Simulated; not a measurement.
## OsRu: enthalpy against pressure

OsRu, P-6m2, a = 2.708 Å, c = 4.286 Å. The structure is a Materials Project entry; whether it is the stable form wasn't checked. The program: PBEsol, PAW, 420 eV, Γ-centred 18×18×10 mesh on 2 atoms, Gaussian smearing 0.10 eV; no spin polarisation. Cell and atoms are relaxed at each pressure, and no other structure is tried, so the rows at high pressure may lie past a change of phase. y is the enthalpy over the state at zero pressure; there V0 = 13.608 Å³/atom. The pressures are the targets, met within 0.06 GPa.

```tsv
P (GPa)	y (eV/atom)
-1.0	-0.0850
0.0	0.0000
1.0	0.0848
4.0	0.3380
12.0	1.0044
25.0	2.0624
50.0	?
90.0	7.0044
```

**Question.** Fit y = c1 P + c2 P² + c3 P³ to the other rows, say what c1 and c2 mean, and predict the missing value.

**Answer.** Least squares on the rows shown. y = 0.084896 P − 0.00010274 P² + 2.6879×10⁻⁷ P³. Since dH/dP = V, c1 is V0: 0.084896 eV/GPa × 160.2 = 13.600 Å³ against 13.608; c2 = −V0/(2B0) gives B0 = 413 GPa, where a Birch–Murnaghan fit to the volumes of the same runs (not shown) gives 387 GPa: a cubic over this range folds the higher terms into c2. At P = 50.0 the fit asked for gives 4.0215 eV/atom. The run gave 4.0240 eV/atom, so the fit is 0.0025 eV/atom too low, 0.035 % of the span of the series, against an rms of 0.00002 eV/atom on the fitted rows. With a term in P⁴ added, a fit to the same known rows predicts 4.0231 eV/atom, so most of the miss is curvature that the known rows already hold.

Spin–orbit coupling is left out, which can shift energies with elements as heavy as these.

Timing: 8 of the runs behind this (inputs of 2 atoms) took 47 to 92 s of wall time each (median 73 s), on one thread (processor not recorded). Among them: PBEsol cell relaxation, 66 s. The program was a development build.
